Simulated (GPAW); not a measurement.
# TiS2 (P-3m1) in GPAW: further runs

The runs below take TiS2 through relaxation of cell and atoms, single point, with BLYP+D4, PBE, RPBE.

All numbers are computed with GPAW 26.7.0; they aren't measurements. Logs are shortened: lines on timing, memory, paths and dates and some standing lists are left out, and cuts for length are marked. The log counts tension as positive stress, the text compression.

### 1 Starting point

It takes space group P-3m1 (No. 164, trigonal). The conventional cell has a = 3.412 Å, b = 3.412 Å, c = 5.695 Å, α = 90.00°, β = 90.00°, γ = 120.00°. Ti (site symmetry -3m) is surrounded by 6 S at 2.43 Å. S (site symmetry 3m) is surrounded by 3 Ti at 2.43 Å.

### 2 Relaxation of cell and atoms, BLYP+D4

Contents of run.py:

```python
from ase import Atoms
from ase.calculators.mixing import SumCalculator
from ase.filters import FrechetCellFilter
from ase.io import write
from ase.optimize import BFGS
from dftd4.ase import DFTD4
from gpaw import GPAW, PW, setup_paths

setup_paths.insert(0, '.')

atoms = Atoms(['Ti', 'S', 'S'],
              cell=[[3.412, 0.0, 0.0],
                    [-1.706, 2.9548786777, 0.0],
                    [0.0, 0.0, 5.695]],
              scaled_positions=[[0.0, 0.0, 0.0],
                                [0.6666666667, 0.3333333333, 0.75],
                                [0.3333333333, 0.6666666667, 0.25]],
              pbc=True)

calc = GPAW(mode=PW(600),
            xc='BLYP',
            kpts={'size': (9, 9, 5), 'gamma': True},
            occupations={'name': 'fermi-dirac', 'width': 0.05},
            nbands=24,
            convergence={'density': 1e-05, 'forces': 0.0001},
            eigensolver='davidson',
            maxiter=150,
            txt='gpaw.txt')
atoms.calc = SumCalculator([calc, DFTD4(method='blyp')])
opt = BFGS(FrechetCellFilter(atoms), trajectory='relax.traj', logfile='-')
done = opt.run(fmax=0.02, steps=60)
calc.write('gs.gpw')
write('result.traj', atoms)
print('Converged:', done)
print('Cell:', atoms.cell.cellpar().round(4))
print('Volume:', round(atoms.get_volume(), 4))
print(atoms.get_scaled_positions().round(5))
```

Potentials or basis: PAW data sets generated in the run's folder for this functional, pw.

Launch:

```bash
gpaw-setup -f BLYP S Ti
OMP_NUM_THREADS=1 python run.py
```

gpaw.txt:

```text
__  _  _
 | _ |_)|_||  |
 |__||  | ||/\| - 26.7.0

Input parameters:
  mode=PW(ecut=600.0),
  convergence={'density': 1e-05, 'forces': 0.0001},
  eigensolver=Davidson(niter=2),
  kpts=MonkhorstPack(size=(9, 9, 5), gamma=True),
  maxiter=150,
  nbands=24,
  occupations=Occupations(name='fermi-dirac', width=0.05),
  xc=XC(name='BLYP')

Diagonalizing LCAO Hamiltonian
Converting LCAO to pw mode

            S

         S

       Ti

Atoms  # Å, Bohr magnetons
|   | symbol |         x |        y |        z |    initial magnetic moments |
|---|--------|-----------|----------|----------|-----------------------------|
| 0 |     Ti |  0.000000 | 0.000000 | 0.000000 | ( 0.0000,  0.0000,  0.0000) |
| 1 |      S |  1.706000 | 0.984960 | 4.271250 | ( 0.0000,  0.0000,  0.0000) |
| 2 |      S | -0.000000 | 1.969919 | 1.423750 | ( 0.0000,  0.0000,  0.0000) |

Unit cell  # Å
| periodic |         x |        y |        z |  lengths |     angles |
|----------|-----------|----------|----------|----------|------------|
|      yes |  3.412000 | 0.000000 | 0.000000 | 3.412000 |  90.000000 |
|      yes | -1.706000 | 2.954879 | 0.000000 | 3.412000 |  90.000000 |
|      yes |  0.000000 | 0.000000 | 5.695000 | 5.695000 | 120.000000 |

Number of symmetries: 12
Symmetry operations  # r_c * U_cc + t_c -> r_c
|    | kind |            matrix            |
|----|------|------------------------------|
|  0 |  σ   |  1, 1, 0,  0,-1, 0,  0, 0, 1 |
|  1 |  S6  |  1, 1, 0, -1, 0, 0,  0, 0,-1 |
|  2 |  E   |  1, 0, 0,  0, 1, 0,  0, 0, 1 |
|  3 |  C2  |  1, 0, 0, -1,-1, 0,  0, 0,-1 |
|  4 |  C2  |  0, 1, 0,  1, 0, 0,  0, 0,-1 |
|  5 |  C3  |  0, 1, 0, -1,-1, 0,  0, 0, 1 |
|  6 |  S6  |  0,-1, 0,  1, 1, 0,  0, 0,-1 |
|  7 |  σ   |  0,-1, 0, -1, 0, 0,  0, 0, 1 |
|  8 |  σ   | -1, 0, 0,  1, 1, 0,  0, 0, 1 |
|  9 |  i   | -1, 0, 0,  0,-1, 0,  0, 0,-1 |
| 10 |  C3  | -1,-1, 0,  1, 0, 0,  0, 0, 1 |
| 11 |  C2  | -1,-1, 0,  0, 1, 0,  0, 0,-1 |

BZ-sampling:
  Number of BZ points: 405
  Number of IBZ points: 50

  Monkhorst-Pack size: [9, 9, 5]
  Monkhorst-Pack shift: [0, 0, 0]
[... 127 lines left out ...]
SCF iterations
|iter     | |      energy | eigst |  dens |force |
|---------|-|-------------|-------|-------|------|
|iter:   1| |  -17.598540 | +0.05 |       |      |
|iter:   2| |  -17.313959 | -1.32 | -1.00 |      |
|iter:   3| |  -16.734392 | -1.56 | -1.07 |      |
|iter:   4| |  -16.750969 | -2.92 | -1.52 |      |
|iter:   5| |  -16.764526 | -3.18 | -1.73 |      |
|iter:   6| |  -16.764864 | -4.24 | -2.60 |      |
|iter:   7| |  -16.764516c| -4.79 | -2.77 |      |
|iter:   8| |  -16.764545c| -5.60 | -3.22 |      |
[... 564 lines left out ...]

Number of symmetries: 4
Symmetry operations  # r_c * U_cc + t_c -> r_c
|   | kind |            matrix            |
|---|------|------------------------------|
| 0 |  E   |  1, 0, 0,  0, 1, 0,  0, 0, 1 |
| 1 |  C2  |  0, 1, 0,  1, 0, 0,  0, 0,-1 |
| 2 |  σ   |  0,-1, 0, -1, 0, 0,  0, 0, 1 |
| 3 |  i   | -1, 0, 0,  0,-1, 0,  0, 0,-1 |
[... 134 lines left out ...]
SCF iterations
|iter     | |      energy | eigst |  dens |force |
|---------|-|-------------|-------|-------|------|
|iter:   1| |  -16.754644 |       |       |      |
|iter:   2| |  -16.753813 | -5.40 | -2.49 |      |
|iter:   3| |  -16.753041c| -4.94 | -2.66 |      |
|iter:   4| |  -16.752952c| -5.06 | -3.03 |      |
|iter:   5| |  -16.752945c| -5.71 | -3.59 |      |
|iter:   6| |  -16.752945c| -7.41c| -3.99 |      |
|iter:   7| |  -16.752945c| -8.02c| -4.26 |      |
|iter:   8| |  -16.752945c| -8.51c| -4.91 |      |
|iter:   9| |  -16.752945c| -9.73c| -5.41c|      |
|iter:  10| |  -16.752945c|-10.56c| -6.14c|-3.50 |
|iter:  11| |  -16.752945c|-11.76c| -6.51c|-4.03c|

Converged in 11 steps
Energy contributions relative to reference atoms: (reference = -44956.648478)

Energy contributions:
  Kinetic:          26.623588
  Coulomb:         -27.888378
  Zero:              0.209710
  External:          0.000000
  Xc:              -15.695707
  Entropy:          -0.004316
  Spinorbit:         0.000000
  ----------------------------
  Free energy:     -16.755103
  Extrapolated:    -16.752945
[... 51 lines left out ...]
       Ti

Atoms  # Å, Bohr magnetons
|   | symbol |        x |        y |         z |    initial magnetic moments |
|---|--------|----------|----------|-----------|-----------------------------|
| 0 |     Ti | 0.000000 | 0.000000 | -0.000000 | ( 0.0000,  0.0000,  0.0000) |
| 1 |      S | 1.715243 | 0.990295 |  4.162586 | ( 0.0000,  0.0000,  0.0000) |
| 2 |      S | 0.000001 | 1.980591 |  1.414044 | ( 0.0000,  0.0000,  0.0000) |

Unit cell  # Å
| periodic |         x |         y |         z |  lengths |     angles |
|----------|-----------|-----------|-----------|----------|------------|
|      yes |  3.430485 |  0.000000 |  0.000001 | 3.430485 |  90.000033 |
|      yes | -1.715242 |  2.970887 | -0.000001 | 3.430485 |  89.999967 |
|      yes |  0.000002 | -0.000001 |  5.576630 | 5.576630 | 119.999994 |
[... 143 lines left out ...]
SCF iterations
|iter     | |      energy | eigst |  dens |force |
|---------|-|-------------|-------|-------|------|
|iter:   1| |  -16.880354 |       |       |      |
|iter:   2| |  -16.817390 | -3.55 | -1.54 |      |
|iter:   3| |  -16.754978 | -2.92 | -1.68 |      |
|iter:   4| |  -16.747759 | -3.26 | -2.07 |      |
|iter:   5| |  -16.745851c| -3.61 | -2.47 |      |
|iter:   6| |  -16.745850c| -5.27 | -3.03 |      |
|iter:   7| |  -16.745848c| -5.86 | -3.25 |      |
|iter:   8| |  -16.745851c| -6.48 | -3.85 |      |
|iter:   9| |  -16.745851c| -7.54c| -4.41 |      |
|iter:  10| |  -16.745850c| -8.51c| -5.10c|      |
|iter:  11| |  -16.745850c| -9.64c| -5.48c|-3.05 |
|iter:  12| |  -16.745850c|-10.41c| -6.25c|-3.73 |
|iter:  13| |  -16.745850c|-11.66c| -6.85c|-4.38c|

Converged in 13 steps
Energy contributions relative to reference atoms: (reference = -44956.648478)

Energy contributions:
  Kinetic:          26.328238
  Coulomb:         -27.635937
  Zero:              0.212785
  External:          0.000000
  Xc:              -15.648702
  Entropy:          -0.004468
  Spinorbit:         0.000000
  ----------------------------
  Free energy:     -16.748085
  Extrapolated:    -16.745850
[... 51 lines left out ...]
       Ti

Atoms  # Å, Bohr magnetons
|   | symbol |        x |        y |         z |    initial magnetic moments |
|---|--------|----------|----------|-----------|-----------------------------|
| 0 |     Ti | 0.000000 | 0.000000 | -0.000000 | ( 0.0000,  0.0000,  0.0000) |
| 1 |      S | 1.714735 | 0.989991 |  4.157761 | ( 0.0000,  0.0000,  0.0000) |
| 2 |      S | 0.000000 | 1.979994 |  1.414635 | ( 0.0000,  0.0000,  0.0000) |

Unit cell  # Å
| periodic |         x |         y |         z |  lengths |     angles |
|----------|-----------|-----------|-----------|----------|------------|
|      yes |  3.429452 | -0.000002 |  0.000006 | 3.429452 |  90.000199 |
|      yes | -1.714728 |  2.969992 | -0.000006 | 3.429452 |  89.999801 |
|      yes |  0.000010 | -0.000006 |  5.572396 | 5.572396 | 120.000054 |
[... 446 lines left out ...]
Forces  # eV/Ang
|        x |        y |        z |
|----------|----------|----------|
|  0.00000 |  0.00000 |  0.00000 |  # Ti   0
|  0.00021 | -0.00012 | -0.00663 |  # S    1
| -0.00021 |  0.00012 |  0.00663 |  # S    2

# Writing to gs.gpw (mode='')
```

It took 6.8 min on 1 thread of Arm Neoverse V1, shared host; peak memory 0.58 GiB.

Results:

| Quantity | Value |
| --- | --- |
| Free energy | -18.5188 eV |
| Relaxed volume | 18.83 Å³/atom |
| Relaxed cell | a = 3.425 Å, b = 3.425 Å, c = 5.561 Å, α = 90.00°, β = 90.00°, γ = 120.00° |
| Space group after relaxing (to 0.05 Å) | P-3m1 (No. 164) |
| Energy gained by relaxing | 0.5 meV/atom |
| Ionic steps | 7 |
| Pressure after relaxing | -0.1 GPa |
| Largest force after relaxing | 0.016 eV/Å |
| Band gap on the k mesh | none (metal or under the smearing width) |
| Dispersion energy per atom | -0.594 eV |

Forces on the atoms (eV/Å):
```
Ti   0.000  0.000  0.000
S    0.000  0.000  0.016
S    0.000  0.000 -0.016
```

Step by step:
| step | energy change (eV) | largest force (eV/Å) | pressure (GPa) | volume (Å³) |
| --- | --- | --- | --- | --- |
| 1 | 0.0000 | 0.0183 | -0.12 | 57.42 |
| 2 | -0.0002 | 0.0206 | -0.11 | 57.41 |
| 3 | -0.0032 | 0.0733 | -0.12 | 57.03 |
| 4 | -0.0033 | 0.0619 | -0.16 | 57.02 |
| 5 | -0.0021 | 0.0157 | -0.39 | 56.83 |
| 6 | -0.0020 | 0.0217 | -0.35 | 56.76 |
| 7 | -0.0016 | 0.0162 | -0.11 | 56.50 |

Final structure:
```
CELL_PARAMETERS angstrom
3.42518 -0.00001 0.00003
-1.71260 2.96629 -0.00003
0.00004 -0.00003 5.56071
ATOMIC_POSITIONS crystal
Ti 0.00000 0.00000 0.00000
S 0.66667 0.33333 0.74550
S 0.33333 0.66667 0.25450
```

Levels at points of the mesh, in eV from the Fermi level:
```
           k point  band 10  band 11  band 12  band 13  band 14  band 15
(0.00, 0.00, 0.00)    -0.02    -0.02     0.10     0.43     0.43     0.89
```

Caveat: the real-space grid changes only in steps as the cell moves; pairwise dispersion overbinds metals, which lowers pressure and volume.

### 3 Single point, PBE

Contents of run.py:

```python
from ase import Atoms
from ase.dft.bandgap import bandgap
from ase.io import write
from ase.units import GPa
from gpaw import GPAW, PW

atoms = Atoms(['Ti', 'S', 'S'],
              cell=[[3.412, 0.0, 0.0],
                    [-1.706, 2.9548786777, 0.0],
                    [0.0, 0.0, 5.695]],
              scaled_positions=[[0.0, 0.0, 0.0],
                                [0.6666666667, 0.3333333333, 0.75],
                                [0.3333333333, 0.6666666667, 0.25]],
              pbc=True)

calc = GPAW(mode=PW(600),
            xc='PBE',
            kpts={'size': (9, 9, 5), 'gamma': True},
            occupations={'name': 'methfessel-paxton', 'order': 0, 'width': 0.028999999999999998},
            nbands=24,
            convergence={'density': 1e-05, 'energy': 1e-05},
            maxiter=150,
            txt='gpaw.txt')
atoms.calc = calc
energy = atoms.get_potential_energy()
forces = atoms.get_forces()
stress = atoms.get_stress()
calc.write('gs.gpw')
write('result.traj', atoms)
print(f'Energy: {energy:.6f} eV')
print('Forces (eV/A):')
print(forces.round(4))
print('Stress (GPa):', (stress / GPa).round(3))
print('Fermi level:', round(calc.get_fermi_level(), 4), 'eV')
print(f'Gap: {bandgap(calc)[0]:.4f} eV, direct: {bandgap(calc, direct=True)[0]:.4f} eV')
```

Potentials or basis: GPAW PAW data sets (gpaw-data 1.2.1), pw.

Launch:

```bash
OMP_NUM_THREADS=1 python run.py
```

It took 39 s on 1 thread of Arm Neoverse V1, shared host; peak memory 0.2 GiB.

It converged, with:

- Free energy: -18.7190 eV
- Pressure: 0.4 GPa
- Largest force: 0.097 eV/Å
- Band gap on the k mesh: none (metal or under the smearing width)

Forces on the atoms (eV/Å):
```
Ti   0.000  0.000  0.000
S    0.000  0.000  0.097
S    0.000  0.000 -0.097
```

Stress tensor (GPa, compression positive):
```
0.04 0.00 0.00
0.00 0.04 0.00
0.00 0.00 1.11
```

Levels at points of the mesh, in eV from the Fermi level:
| k point | band 9 | band 10 | band 11 | band 12 | band 13 | band 14 | band 15 | band 16 |
| --- | --- | --- | --- | --- | --- | --- | --- | --- |
| (0.00, 0.00, 0.00) | -2.76 | -0.02 | 0.07 | 0.07 | 0.49 | 0.49 | 0.91 | 3.44 |

### 4 Single point, PBE

Contents of run.py:

```python
from ase.dft.bandgap import bandgap
from ase.io import read, write
from ase.units import GPa
from gpaw import GPAW, PW

atoms = read('POSCAR')

calc = GPAW(mode=PW(600),
            xc='PBE',
            kpts={'size': (9, 9, 5), 'gamma': True},
            occupations={'name': 'methfessel-paxton', 'order': 0, 'width': 0.03},
            nbands=24,
            convergence={'density': 1e-05, 'energy': 1e-05},
            maxiter=150,
            txt='gpaw.txt')
atoms.calc = calc
energy = atoms.get_potential_energy()
forces = atoms.get_forces()
stress = atoms.get_stress()
calc.write('gs.gpw')
write('result.traj', atoms)
print(f'Energy: {energy:.6f} eV')
print('Forces (eV/A):')
print(forces.round(4))
print('Stress (GPa):', (stress / GPa).round(3))
print('Fermi level:', round(calc.get_fermi_level(), 4), 'eV')
print(f'Gap: {bandgap(calc)[0]:.4f} eV, direct: {bandgap(calc, direct=True)[0]:.4f} eV')
```

Contents of POSCAR:

```
TiS2
1.0
    3.4120000000      0.0000000000      0.0000000000
   -1.7060000000      2.9548786777      0.0000000000
    0.0000000000      0.0000000000      5.6950000000
Ti S
1 2
Direct
    0.0000000000      0.0000000000      0.0000000000
    0.6666666667      0.3333333333      0.7500000000
    0.3333333333      0.6666666667      0.2500000000
```

Potentials or basis: GPAW PAW data sets (gpaw-data 1.2.1), pw.

Launch:

```bash
OMP_NUM_THREADS=1 python run.py
```

gpaw.txt:

```text
__  _  _
 | _ |_)|_||  |
 |__||  | ||/\| - 26.7.0

Input parameters:
  mode=PW(ecut=600.0),
  convergence={'density': 1e-05, 'energy': 1e-05},
  kpts=MonkhorstPack(size=(9, 9, 5), gamma=True),
  maxiter=150,
  nbands=24,
  occupations=Occupations(name='methfessel-paxton', order=0, width=0.03),
  xc=XC(name='PBE')

Diagonalizing LCAO Hamiltonian
Converting LCAO to pw mode

            S

         S

       Ti

Atoms  # Å, Bohr magnetons
|   | symbol |         x |        y |        z |    initial magnetic moments |
|---|--------|-----------|----------|----------|-----------------------------|
| 0 |     Ti |  0.000000 | 0.000000 | 0.000000 | ( 0.0000,  0.0000,  0.0000) |
| 1 |      S |  1.706000 | 0.984960 | 4.271250 | ( 0.0000,  0.0000,  0.0000) |
| 2 |      S | -0.000000 | 1.969919 | 1.423750 | ( 0.0000,  0.0000,  0.0000) |

Unit cell  # Å
| periodic |         x |        y |        z |  lengths |     angles |
|----------|-----------|----------|----------|----------|------------|
|      yes |  3.412000 | 0.000000 | 0.000000 | 3.412000 |  90.000000 |
|      yes | -1.706000 | 2.954879 | 0.000000 | 3.412000 |  90.000000 |
|      yes |  0.000000 | 0.000000 | 5.695000 | 5.695000 | 120.000000 |

Number of symmetries: 12
Symmetry operations  # r_c * U_cc + t_c -> r_c
|    | kind |            matrix            |
|----|------|------------------------------|
|  0 |  σ   |  1, 1, 0,  0,-1, 0,  0, 0, 1 |
|  1 |  S6  |  1, 1, 0, -1, 0, 0,  0, 0,-1 |
|  2 |  E   |  1, 0, 0,  0, 1, 0,  0, 0, 1 |
|  3 |  C2  |  1, 0, 0, -1,-1, 0,  0, 0,-1 |
|  4 |  C2  |  0, 1, 0,  1, 0, 0,  0, 0,-1 |
|  5 |  C3  |  0, 1, 0, -1,-1, 0,  0, 0, 1 |
|  6 |  S6  |  0,-1, 0,  1, 1, 0,  0, 0,-1 |
[... 140 lines left out ...]
|---------|-|-------------|-------|-------|
|iter:   1| |  -19.530511 | +0.10 |       |
|iter:   2| |  -19.262550 | -2.01 | -1.04 |
|iter:   3| |  -18.705061 | -1.52 | -1.11 |
|iter:   4| |  -18.713099 | -2.87 | -1.55 |
|iter:   5| |  -18.727105 | -3.24 | -1.79 |
|iter:   6| |  -18.719002 | -3.58 | -2.04 |
|iter:   7| |  -18.718796 | -4.93 | -2.75 |
|iter:   8| |  -18.718791c| -5.99 | -3.45 |
|iter:   9| |  -18.718793c| -7.31 | -3.92 |
|iter:  10| |  -18.718792c| -7.63c| -4.56 |
|iter:  11| |  -18.718792c| -8.26c| -5.38c|

Converged in 11 steps
Energy contributions relative to reference atoms: (reference = -44939.254077)

Energy contributions:
  Kinetic:          19.306395
  Coulomb:         -21.944099
  Zero:              0.274595
  External:          0.000000
  Xc:              -16.355490
  Entropy:          -0.000385
  Spinorbit:         0.000000
  ----------------------------
  Free energy:     -18.718985
  Extrapolated:    -18.718792

dipole moment: (-5.456520, -9.450969, -18.215053)  # |e|*Ang

Fermi level: 5.855
Eigenvalues  # (at kpt = [0.000, 0.000, 0.000])
| band index |      eig [eV] | occ [0-2] |
|------------|---------------|-----------|
|          0 |       -51.792 |     2.000 |
|        ... |               |           |
|          2 |       -27.984 |     2.000 |
|          3 |       -27.984 |     2.000 |
|          4 |        -7.896 |     2.000 |
|          5 |        -6.219 |     2.000 |
|          6 |         0.531 |     2.000 |
|          7 |         3.090 |     2.000 |
[... 8 lines left out ...]
|         16 |         9.297 |     0.000 |
|         17 |        11.909 |     0.000 |
|        ... |               |           |
|         23 |        18.261 |     0.000 |

No gap
No difference between direct/indirect transitions

Forces  # eV/Ang
|        x |        y |        z |
|----------|----------|----------|
| -0.00000 | -0.00000 |  0.00000 |  # Ti   0
|  0.00000 |  0.00000 |  0.09680 |  # S    1
| -0.00000 |  0.00000 | -0.09680 |  # S    2

Stress tensor  # eV/Ang^3
|         x |         y |         z |
|-----------|-----------|-----------|
| -0.000255 |  0.000000 |  0.000000 |
|  0.000000 | -0.000255 |  0.000000 |
|  0.000000 |  0.000000 | -0.006920 |

# Writing to gs.gpw (mode='')
```

stdout:

```text
Energy: -18.718792 eV
Forces (eV/A):
[[-0.     -0.      0.    ]
 [ 0.      0.      0.0968]
 [-0.      0.     -0.0968]]
Stress (GPa): [-0.041 -0.041 -1.109  0.     0.     0.   ]
Fermi level: 5.855 eV
Gap: 0.0000 eV, direct: 0.0000 eV
```

It took 39 s on 1 thread of Arm Neoverse V1, shared host; peak memory 0.2 GiB.

Results:

- Free energy: -18.7190 eV
- Pressure: 0.4 GPa
- Largest force: 0.097 eV/Å
- Band gap on the k mesh: none (metal or under the smearing width)

Forces in eV/Å, atoms in the order of the input:
```
Ti   0.000  0.000  0.000
S    0.000  0.000  0.097
S    0.000  0.000 -0.097
```

Levels at points of the mesh, in eV from the Fermi level:
```
           k point  band 10  band 11  band 12  band 13  band 14  band 15
(0.00, 0.00, 0.00)    -0.02     0.07     0.07     0.49     0.49     0.91
```

(Part 1 of 2 ends here.)
